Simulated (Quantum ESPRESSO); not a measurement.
**CdO (Monteponite) under changes of volume**

One of the cells (12.970 Å³/atom); the others are scaled copies at fixed shape and fractional positions:

```
Cd O
1.0
     0.00000    2.34950    2.34950
     2.34950    0.00000    2.34950
     2.34950    2.34950    0.00000
Cd O
1 1
Direct
  0.00000 0.00000 0.00000
  0.50000 0.50000 0.50000
```

| Quantity | Value |
| --- | --- |
| Program | Quantum ESPRESSO 7.5 |
| Functional | PBE |
| Potentials or basis | GBRV 1.5 PBE |
| Cutoff | 612 eV |
| Density cutoff | 4898 eV |
| k mesh | 10 × 10 × 10 |
| Occupations | fermi-dirac, width 0.05 eV |
| Spin | no spin polarisation |

```tsv
volume (Å³/atom)	energy over the lowest point (meV/atom)	pressure (GPa)
12.191	76.24	18.6
12.451	49.47	14.4
12.710	29.15	10.6
12.970	14.62	7.2
13.229	5.27	4.2
13.488	?	?
13.748	0.00	-0.9
```

What does the run at 13.488 Å³/atom give?

Energy over the lowest point 0.57 meV/atom; pressure 1.5 GPa.

Worked out: A Birch-Murnaghan fit of order 3 (a polynomial in V^(-2/3)) to the other rows has its minimum at 13.65 Å³/atom with B0 = V·E''(V) = 127 GPa and B' = 4.6. It gives 0.55 meV/atom at 13.488 Å³/atom, against the run's 0.57, and -dE/dV = 1.6 GPa, against 1.5.

Energies are extrapolated to zero smearing.

Time and hardware: 7 timed runs behind this (PBE single point; inputs of 2 atoms) took 12 s of wall time each, on one thread of Arm Neoverse V2. Launch command: `OMP_NUM_THREADS=1 pw.x -in pw.in > pw.out`. The hosts were shared with other jobs.
